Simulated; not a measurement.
Input of a run:

The input input.yaml:

```yaml
crystal:
  lattice:
    - [6.50374274, -1.9294121456, 0.0]
    - [6.50374274, 1.9294121456, 0.0]
    - [-0.0588419204, 0.0, 4.0181868313]
  atoms:
    - { symbol: Nb, position: [0.14652102, 0.14652102, 0.06806072] }
    - { symbol: Nb, position: [0.85347898, 0.85347898, 0.93193928] }
    - { symbol: O, position: [0.31489838, 0.31489838, 0.99456797] }
    - { symbol: O, position: [0.68510162, 0.68510162, 0.00543203] }
    - { symbol: O, position: [0.0, 0.0, 0.0] }
    - { symbol: O, position: [0.149038, 0.149038, 0.51562655] }
    - { symbol: O, position: [0.850962, 0.850962, 0.48437345] }
hamiltonian:
  xc: pbe
  pseudopotentials: { kind: paw }
  hubbard: { sites: [{ species: Nb, l: d, u_eff: 8.0 }] }
kpoints:
  mp_grid: { grid: [5, 5, 5] }
scf:
  occupations: { method: fermi_dirac, width: 0.05 }
  n_extra_bands: 17
output:
  forces: true
  stress: true
  eigenvalues: true
  dos: { projected: false, de: 0.05, nscf_kmesh: { grid: [8, 8, 8] } }
  write_density: true
  write_potential: true
  elf: true
  volumetric_format: npy
```

Potentials or basis: built-in PAW.

Command:

```console
$ dft run input.yaml --threads 4 --pin off --max-ram 11264MiB --backend cpu --events-out ev --progress --plain --runs-dir out
```

What does it give for the largest force?

0.147 eV/Å.

Predict the band gap on the k mesh.

3.22 eV, indirect (least direct gap 3.89 eV).

Predict the pressure.

0.6 GPa.

States per cell in windows of 0.5 eV (zero at the valence-band top; states under -8 eV left out):
```csv
from (eV),total
-8.0,0.00
-7.5,0.00
-7.0,0.00
-6.5,0.00
-6.0,0.00
-5.5,1.77
-5.0,2.67
-4.5,2.15
-4.0,2.19
-3.5,2.68
-3.0,3.06
-2.5,3.40
-2.0,4.20
-1.5,3.04
-1.0,3.10
-0.5,1.69
0.0,0.03
0.5,0.00
1.0,0.00
1.5,0.00
2.0,0.00
2.5,0.00
3.0,0.34
3.5,2.20
4.0,2.08
4.5,3.39
5.0,3.32
5.5,1.43
6.0,1.34
6.5,1.26
7.0,1.36
7.5,1.43
```

Caveat: odd divisions of the mesh miss points on the zone boundary, where band edges often lie, so the gap on the mesh can be too wide; the pressure holds a Pulay correction of +0.6 GPa for the finite cutoff. A k mesh can miss the band edges.

Timing: the run behind this (7 atoms in its input) took 9.2 s on 4 threads of Arm Neoverse V1, with a peak memory of 0.86 GiB. The host was shared with other jobs. The program was a development build.
